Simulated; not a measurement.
Runs of the program on Ge. It takes space group P6_3mc (No. 186, hexagonal). Conventional cell: a = 4.050 Å, b = 4.050 Å, c = 10.993 Å, α = 90.00°, β = 90.00°, γ = 120.00°. Ge (site symmetry 3m) has 3 Ge at 2.44 Å as nearest neighbours. Around Ge (site symmetry 3m) lie 3 Ge at 2.44 Å. This isn't the form of Ge at room conditions, which is diamond.

```tsv
task	level	k mesh	cutoff (eV)	smearing	gap on the mesh (eV)	pressure (GPa)	largest force (eV/Å)
band structure	LDA	8 × 8 × 3	296	fermi-dirac 0.05 eV	-	(b)	0.27
band structure	PBEsol	6 × 6 × 2	296	fermi-dirac 0.05 eV	-	-1.5	0.16
single point	PBEsol	5 × 5 × 2	296	fermi-dirac 0.03 eV	0.79	-1.5	0.16
band structure	r2SCAN	8 × 8 × 3	295	fermi-dirac 0.05 eV	-	(a)	0.27
phonons	PBEsol	8 × 8 × 3	319	fermi-dirac 0.05 eV	0.67	-	0.17
```

Alike in all rows: potentials or basis all-electron LAPW, scalar-relativistic; no spin polarisation; cell as given; basis error allowed 0.002 eV/atom.

**Question.** Fill in the values left out.

**Answer.** (a) -1.8; (b) -2.5.

Caveats: an odd mesh through Γ misses points on the zone boundary, where band edges often lie (some runs); the k mesh is thin for a metal, which can move the energy by tens of meV per atom (some runs); some modes are imaginary (some runs).

A k mesh can miss the band edges, and the runs leave out spin-orbit coupling on Ge.

Not every run made on this cell is shown here.

Wall time of the runs: PBEsol single point (4 atoms), 16 s; PBEsol band structure (4 atoms), 34 s; LDA band structure (4 atoms), 72 s; r2SCAN band structure (4 atoms), 76 s; PBEsol phonon run, 6.4 min. They ran on 2 threads of Arm Neoverse V2. Each time covers all that its run computed. The hosts were shared, so the times are rough. The program was a development build.
